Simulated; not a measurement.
Input and command of a calculation (plane waves; scalar-relativistic PAW potentials unless the input names others):

```yaml
crystal:
  lattice:
    - [2.916961927, 0.0, 0.0]
    - [-1.4584809635, 2.5261631306, 0.0]
    - [0.0, 0.0, 4.8900308735]
  atoms:
    - { symbol: Au, position: [0.3402619192, 0.6685118644, 0.7708263008] }
    - { symbol: Au, position: [0.6597380808, 0.3314881356, 0.2291736992] }
basis:
  ecutwfc: 420
  ecutrho_ratio: 12
kpoints:
  mp_grid: { grid: [12, 12, 8] }
hamiltonian:
  xc: pbe
  pseudopotentials: { kind: paw_fr }
scf:
  occupations: { method: gaussian, width: 0.15 }
output:
  forces: true
  eigenvalues: true
  stress: true
```

```bash
dft run input.yaml --threads 2 --pin off --max-ram 5120MiB --backend cpu --events-out ev --progress --plain --runs-dir out
```

Abridged log:
```
Error: inconsistent input (hamiltonian.pseudopotentials.kind, magnetization.spin_orbit): the fully-relativistic kinds (nc_fr, paw_fr) need magnetization.spin_orbit typed: magnetization: { noncollinear: true, spin_orbit: true } applies the coupling; spin_orbit: false beside nc_fr applies each fully relativistic record as the j-weighted average of its two branches, but reads the scalar-relativistic one where a file holds both, unless the label behind the path ends in -fr, and beside paw_fr reads scalar-relativistic records; without the coupling scalar-relativistic files take the matching kind (n ...
```

Apart from outputs and empty bands, the input differs from a reference run on usual settings in basis.ecutrho_ratio: not typed → 12; hamiltonian.pseudopotentials: not typed → {"kind": "paw_fr"}. The reference, at the same geometry (not necessarily relaxed), gave pressure 3.43 GPa, largest force 1.386 eV/Å, no gap on the mesh. The program refused this input.